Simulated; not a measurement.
The system is SrMn2P2.

```xyz
5
Lattice="3.8517 0.0000 0.0000 -1.9259 3.3357 0.0000 0.0000 0.0000 7.1257" Properties=species:S:1:pos:R:3 pbc="T T T"
Sr    0.0000    0.0000    0.0000
Mn    0.0000    2.2238    4.3626
Mn    1.9259    1.1119    2.7632
P     0.0000    2.2238    2.0954
P     1.9259    1.1119    5.0304
```

The cell is a database's computed one.

```yaml
Program: an electronic-structure code
Task: relaxation of cell and atoms
Functional: LDA
Potentials_or_basis: built-in PAW
Cutoff: "420 eV (not typed: the program's choice for these potentials)"
k_mesh: 6 × 6 × 3
Occupations: fermi-dirac, width 0.05 eV
Spin: collinear spin, ferromagnetic start
Starting_moments: "[0.0, 4.0, 4.0, 0.0, 0.0] μB"
```

At the start: volume 18.31 Å³/atom.

Q: How do energy, volume and symmetry change on relaxing?

A: It ends after 7 steps and the volume is 16.72 Å³/atom (-8.7 %); space group P-3m1 (No. 164, to 0.05 Å); moment 2.71 μB per cell.

The path:
```tsv
step	energy change (eV)	largest force (eV/Å)	volume (Å³)
1	0.0000	0.6357	91.55
2	-0.1892	0.7499	84.38
3	-0.2486	0.1846	83.55
4	-0.2527	0.0727	83.60
5	-0.2541	0.0124	83.60
6	-0.2541	0.0005	83.62
7	-0.2529	0.0006	83.62
```

Final structure:
```xyz
5
Lattice="3.7222 0.0000 0.0000 -1.8611 3.2235 0.0000 0.0000 0.0000 6.9688" Properties=species:S:1:pos:R:3 pbc="T T T"
Sr    0.0000    0.0000    0.0000
Mn    0.0000    2.1490    4.2706
Mn    1.8611    1.0745    2.6983
P     0.0000    2.1490    2.0798
P     1.8611    1.0745    4.8890
```

Caveat: the plane-wave basis is chosen anew once the cell has moved, so the energies of steps on either side of that aren't comparable; only a ferromagnetic start was run, and an antiferromagnetic order may lie lower in energy; the PAW data sets come from PBE, with cores solved anew for the run's functional, which leaves a small shift of forces and pressure.

The LDA cell relaxation behind this (5 atoms in its input) took 39 s on 2 threads of Arm Neoverse V1, with a peak memory of 0.43 GiB. Command: `dft run input.yaml --threads 2 --pin off --max-ram 5632MiB --backend cpu --events-out ev --progress --plain --runs-dir out`. The host was shared, so the time is rough. The program was a development build.
